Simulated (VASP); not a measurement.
# Eu2O3 (P-3m1) in VASP: notebook

Runs on Eu2O3. Level: PBE. Tasks: single point, relaxation of cell and atoms.

All numbers are computed with VASP 6.6.1; they aren't measurements. Logs are shortened: lines on timing, memory, paths and dates and some standing lists are left out, and cuts for length are marked.

## (1) The crystal as given

The structure is trigonal, space group P-3m1 (No. 164). The conventional cell has a = 3.788 Å, b = 3.788 Å, c = 5.821 Å, α = 90.00°, β = 90.00°, γ = 120.00°. Eu (site symmetry 3m) has 7 O at 2.27 to 2.60 Å as nearest neighbours. Around O (site symmetry 3m) lie 4 Eu at 2.27 to 2.38 Å. Around O (site symmetry -3m) lie 6 Eu at 2.60 Å and 6 O at 2.98 Å.

Measurements of this composition are mostly on another form, of space group No. 206.

## (2) Single point, PBE, collinear spin, ferromagnetic start

INCAR reads:

```
PREC = Accurate ; ENCUT = 520
EDIFF = 1E-6 ; ISMEAR = 0
SIGMA = 0.013000000000000001 ; LREAL = False
LASPH = True ; NELM = 100
ALGO = Normal ; ISIF = 2
LWAVE = False ; LCHARG = True
ISPIN = 2 ; MAGMOM = 7 7 0 0 0
LORBIT = 11 ; LMAXMIX = 6
GGA = PE ; LELF = True
LVHAR = True ; NBANDS = 38
```

KPOINTS reads:

```
regular mesh
0
Gamma
  8 8 5
```

POSCAR reads:

```
Eu2O3
1.0
    3.7882997899      0.0000000000      0.0000000000
   -1.8941498949      3.2807638552      0.0000000000
    0.0000000000      0.0000000000      5.8208371100
Eu O
2 3
Direct
    0.3333333333      0.6666666667      0.2424440900
    0.6666666667      0.3333333333      0.7575559100
    0.3333333333      0.6666666667      0.6511035700
    0.6666666667      0.3333333333      0.3488964300
    0.0000000000      0.0000000000      0.0000000000
```

Potentials or basis: VASP PAW PBE potentials, release 64 (Eu, O).

The run is started by

```console
$ cat potpaw_PBE.64/Eu/POTCAR potpaw_PBE.64/O/POTCAR > POTCAR
$ mpirun -np 1 vasp_std > vasp.out
```

OUTCAR:

```text
PREC = Accurate
   ENCUT = 520
   EDIFF = 1E-6
   ISMEAR = 0
   LREAL = False
   LASPH = True
   NELM = 100
   ISIF = 2
   ISPIN = 2
   LORBIT = 11
   GGA = PE

 ion  position               nearest neighbor table
   1  0.333  0.667  0.242-   4 2.27   4 2.27   4 2.27   3 2.38   5 2.60   5 2.60   5 2.60
   2  0.667  0.333  0.758-   3 2.27   3 2.27   3 2.27   4 2.38   5 2.60   5 2.60   5 2.60
   3  0.333  0.667  0.651-   2 2.27   2 2.27   2 2.27   1 2.38
   4  0.667  0.333  0.349-   1 2.27   1 2.27   1 2.27   2 2.38
   5  0.000  0.000  0.000-   1 2.60   2 2.60   1 2.60   2 2.60   2 2.60   1 2.60

  LATTYP: Found a hexagonal cell.
 ALAT       =     3.7882997899
 C/A-ratio  =     1.5365302201

  Lattice vectors:

 A1 = (   3.7882997899,   0.0000000000,   0.0000000000)
 A2 = (  -1.8941498949,   3.2807638552,   0.0000000000)
 A3 = (   0.0000000000,   0.0000000000,   5.8208371100)

Analysis of symmetry for initial positions (statically):
=====================================================================
 Subroutine PRICEL returns:
 Original cell was already a primitive cell.

 Routine SETGRP: Setting up the symmetry group for a
 hexagonal supercell.

 Subroutine GETGRP returns: Found 12 space group operations
 (whereof 12 operations were pure point group operations)
 out of a pool of 24 trial point group operations.

The static configuration has the point symmetry D_3d.

Analysis of symmetry for dynamics (positions and initial velocities):
=====================================================================
 Subroutine PRICEL returns:
 Original cell was already a primitive cell.

 Routine SETGRP: Setting up the symmetry group for a
 hexagonal supercell.

 Subroutine GETGRP returns: Found 12 space group operations
 (whereof 12 operations were pure point group operations)
 out of a pool of 24 trial point group operations.

The dynamic configuration has the point symmetry D_3d.

Analysis of structural, dynamic, and magnetic symmetry:
=====================================================================
 Subroutine PRICEL returns:
 Original cell was already a primitive cell.

 Routine SETGRP: Setting up the symmetry group for a
 hexagonal supercell.

 Subroutine GETGRP returns: Found 12 space group operations
[... 137 lines left out ...]
   IVDW    =     0    specifies the selected vdW correction
   LEPSILON=     F    determine dielectric tensor
   LRPA    =     F    only Hartree local field effects (RPA)
 spin polarized calculation
 Gauss-broadening in eV      SIGMA  =   0.01
  energy-cutoff  :      520.00
  volume of cell :       72.34
 maximum number of plane-waves:      1965
   NGX = 15   NGY = 15   NGZ = 21

 number of electron      52.0000007 magnetization      11.9999303

 Free energy of the ion-electron system (eV)
  ---------------------------------------------------
  ext. energy  EPLUGINS =         0.00000000
  ---------------------------------------------------
  free energy    TOTEN  =       -52.13445532 eV

  energy without entropy =      -52.13361465  energy(sigma->0) =      -52.13403498

 E-fermi :   2.7747     XC(G=0): -11.1136

 val. band max:        2.7738508775   @ k =   0.1250   0.1250   0.4000
 cond. band min:       2.7793033761   @ k =  -0.1250   0.3750   0.2000
 fundamental gap:      0.0054524986
 Fermi energy:         2.7746795049

 spin component 1

 k-point     1 :       0.0000    0.0000    0.0000
  band No.  band energies     occupation
      1     -37.7228      1.00000
      2     -37.6302      1.00000
      3     -17.4324      1.00000
      4     -16.0985      1.00000
      5     -16.0985      1.00000
      6     -15.9557      1.00000
[... 973 lines left out ...]
     37       8.2191      0.00000
     38       8.9674      0.00000

 [... further k-points ...]

 spin component 2

 k-point     1 :       0.0000    0.0000    0.0000
  band No.  band energies     occupation
      1     -34.9598      1.00000
      2     -34.8381      1.00000
      3     -16.2791      1.00000
      4     -14.2614      1.00000
      5     -14.1334      1.00000
      6     -14.1334      1.00000
[... 973 lines left out ...]
     37       8.9862      0.00000
     38       9.7394      0.00000

 [... further k-points ...]

------------------------ aborting loop because EDIFF is reached ----------------------------------------

  FORCE on cell =-STRESS in cart. coord.  units (eV):
  Direction    XX          YY          ZZ          XY          YZ          ZX
  --------------------------------------------------------------------------------------
  -------------------------------------------------------------------------------------
  Total        0.5224748      0.5224748      1.0128279      0.0000000      0.0000000     -0.0000000
  in kB       11.5710069     11.5710069     22.4306303      0.0000000      0.0000000     -0.0000000
  external PRESSURE =      15.1908813 kB  Pullay stress =       0.0000000 kB

 VOLUME and BASIS-vectors are now :
 -----------------------------------------------------------------------------
  energy-cutoff  :      520.00
  volume of cell :       72.34
      direct lattice vectors                 reciprocal lattice vectors
     3.788299790  0.000000000  0.000000000     0.263970661  0.152403532  0.000000000
    -1.894149895  3.280763855  0.000000000     0.000000000  0.304807064  0.000000000
     0.000000000  0.000000000  5.820837110     0.000000000  0.000000000  0.171796596

 POSITION                                       TOTAL-FORCE (eV/Angst)
 -----------------------------------------------------------------------------------
     -0.00000      2.18718      1.41123         0.000000      0.000000      0.084384
      1.89415      1.09359      4.40961        -0.000000      0.000000     -0.084384
     -0.00000      2.18718      3.78997         0.000000     -0.000000     -0.016290
      1.89415      1.09359      2.03087        -0.000000      0.000000      0.016290
      0.00000      0.00000      0.00000        -0.000000      0.000000      0.000000
 -----------------------------------------------------------------------------------
    total drift:                                0.000000     -0.000000      0.000000

  FREE ENERGIE OF THE ION-ELECTRON SYSTEM (eV)
  ---------------------------------------------------
  free  energy   TOTEN  =       -52.1344553161 eV

  energy  without entropy=      -52.1336146526  energy(sigma->0) =      -52.13403498

 total charge

# of ion       s       p       d       f       tot
--------------------------------------------------
    1        2.044   5.758   0.547   6.270  14.618
    2        2.044   5.758   0.547   6.270  14.618
    3        1.569   3.464   0.000   0.000   5.032
    4        1.569   3.464   0.000   0.000   5.032
    5        1.560   3.376   0.000   0.000   4.936
--------------------------------------------------
tot          8.784  21.819   1.095  12.539  44.237

 magnetization (x)

# of ion       s       p       d       f       tot
--------------------------------------------------
    1       -0.010  -0.104   0.072   6.093   6.050
    2       -0.010  -0.104   0.072   6.093   6.050
    3       -0.005  -0.135   0.000   0.000  -0.139
    4       -0.005  -0.135   0.000   0.000  -0.139
    5       -0.004  -0.185   0.000   0.000  -0.189
--------------------------------------------------
tot         -0.034  -0.663   0.144  12.186  11.633
```

Run time: 8.1 min. Hardware: 1 thread of Intel Xeon 6975P-C (Granite Rapids), shared host; peak memory 0.34 GiB.

Results:

```
Free energy                                           : -52.1345 eV
Pressure                                              : 1.5 GPa
Largest force                                         : 0.084 eV/Å
Band gap on the k mesh                                : none (metal or under the smearing width)
Net moment                                            : 12.00 μB per cell
Site moments                                          : Eu +6.05; O -0.14, -0.19 μB
Valence electrons inside the program's atomic spheres : Eu 14.62; O 5.03, 4.94
```

Forces in eV/Å, atoms in the order of the input:
```
Eu   0.000  0.000  0.084
Eu   0.000  0.000 -0.084
O    0.000  0.000 -0.016
O    0.000  0.000  0.016
O    0.000  0.000  0.000
```

Levels at points of the mesh, in eV from the Fermi level:
Spin up:
| k point | band 30 | band 31 | band 32 | band 33 | band 34 | band 35 |
| --- | --- | --- | --- | --- | --- | --- |
| (0.00, 0.00, 0.00) | -0.19 | 0.01 | 0.23 | 0.23 | 0.31 | 3.87 |
| (0.50, 0.00, 0.00) | -0.25 | -0.16 | -0.02 | 0.10 | 0.34 | 3.77 |
Spin down:
```
           k point  band 16  band 17  band 18  band 19  band 20  band 21  band 22  band 23  band 24  band 25
(0.00, 0.00, 0.00)    -3.13    -3.05    -1.49    -1.49    -1.14     3.55     3.93     3.93     3.94     4.03
(0.50, 0.00, 0.00)    -2.17    -1.89    -1.73    -1.64    -1.41     3.41     3.82     3.95     4.07     4.08
```

Caveat: spin-orbit coupling is left out, which moves the levels of the heavy elements; without U or exact exchange the f levels are misplaced, which can close gaps and shift moments and volumes.

(Continued in part 2 of 2.)
